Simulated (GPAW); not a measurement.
Crystal: SbAs.

```
Sb As
1.0
     2.03271    1.17359    3.71659
    -2.03271    1.17359    3.71659
     0.00000   -2.34718    3.71659
Sb As
1 1
Direct
  0.77090 0.77090 0.77090
  0.22910 0.22910 0.22910
```

The cell is a database's computed one.

```yaml
Program: GPAW 26.7.0
Task: relaxation of cell and atoms
Functional: PBEsol
Dispersion: D3(BJ)
Potentials_or_basis: PAW data sets generated in the run's folder for this functional
Cutoff: 600 eV
Basis: pw
k_mesh: 8 × 8 × 8
Occupations: fermi-dirac, width 0.05 eV
Spin: no spin polarisation
```

At the start: pressure -4.3 GPa; volume 26.60 Å³/atom.

How do energy, volume and symmetry change on relaxing?

Over 12 steps the energy falls by 53.1 meV/atom and the volume is 23.66 Å³/atom (-11.1 %); space group R3m (No. 160, to 0.05 Å).

The path:
```tsv
step	energy change (eV)	largest force (eV/Å)	pressure (GPa)	volume (Å³)
1	0.0000	0.0939	-4.29	53.20
2	-0.0200	0.1715	-3.50	52.39
3	-0.0655	0.5058	0.77	48.63
4	-0.0725	0.4376	0.66	48.48
5	-0.0982	0.0282	0.46	47.21
6	-0.0995	0.0405	0.02	47.34
7	-0.1003	0.0739	-0.09	47.30
8	-0.1015	0.0985	-0.22	47.29
9	-0.1036	0.1036	-0.26	47.27
10	-0.1056	0.0517	-0.26	47.31
11	-0.1061	0.0331	-0.10	47.30
12	-0.1063	0.0021	-0.01	47.32
```

Final structure:
```
CELL_PARAMETERS angstrom
2.00417 1.15711 3.40057
-2.00417 1.15711 3.40057
0.00000 -2.31422 3.40057
ATOMIC_POSITIONS crystal
Sb 0.76375 0.76375 0.76375
As 0.23625 0.23625 0.23625
```

Caveat: the real-space grid changes only in steps as the cell moves; pairwise dispersion overbinds metals, which lowers pressure and volume.

The PBEsol+D3(BJ) cell relaxation behind this (2 atoms in its input) needed 5.9 min of wall time on one thread of Arm Neoverse V2. The host was shared with other jobs, which can slow a run.
